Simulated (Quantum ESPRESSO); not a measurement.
# TiBr2 under changes of volume

One of the cells (24.681 Å³/atom); the others are scaled copies at fixed shape and fractional positions:

```
Br Ti
1.0
     3.62900    0.00000    0.00000
    -1.81450    3.14281    0.00000
     0.00000    0.00000    6.49200
Br Ti
2 1
Direct
  0.66667 0.33333 0.75000
  0.33333 0.66667 0.25000
  0.00000 0.00000 0.00000
```

| Quantity | Value |
| --- | --- |
| Program | Quantum ESPRESSO 7.5 |
| Functional | PBE |
| Potentials or basis | SSSP 1.3 efficiency PBE |
| Cutoff | 748 eV |
| Density cutoff | 5987 eV |
| k mesh | 8 × 8 × 4 |
| Occupations | fermi-dirac, width 0.05 eV |
| Spin | no spin polarisation |

| volume (Å³/atom) | energy over the lowest point (meV/atom) | pressure (GPa) | largest force (eV/Å) |
| --- | --- | --- | --- |
| 23.200 | ? | ? | ? |
| 23.694 | 2.25 | 1.4 | 0.198 |
| 24.187 | 0.00 | 0.2 | 0.041 |
| 24.681 | 1.29 | -0.9 | 0.103 |
| 25.175 | 5.73 | -1.9 | 0.236 |
| 25.668 | 12.98 | -2.7 | 0.359 |
| 26.162 | 22.73 | -3.5 | 0.472 |

Question: What does the run at 23.200 Å³/atom give?

Answer: Energy over the lowest point 8.46 meV/atom; pressure 2.8 GPa; largest force 0.368 eV/Å.

Worked out: A Birch-Murnaghan fit of order 3 (a polynomial in V^(-2/3)) to the other rows has its minimum at 24.25 Å³/atom with B0 = V·E''(V) = 56 GPa and B' = 4.7 at fixed shape and positions, which overstates the stiffness. It gives 8.49 meV/atom at 23.200 Å³/atom, against the run's 8.46, and -dE/dV = 2.7 GPa, against 2.8.

Energies are extrapolated to zero smearing.

Caveats: the cell's inner coordinates are idealised or old, which leaves forces on the atoms; this functional lacks dispersion, which binds the layers, so the pressure and a relaxed spacing across them are unreliable.

Timing: 7 timed runs behind this (PBE single point; inputs of 3 atoms) needed 43 to 54 s of wall time each (median 53 s), on one thread of Arm Neoverse V2. Launch command: `OMP_NUM_THREADS=1 pw.x -in pw.in > pw.out`. The hosts were shared with other jobs.
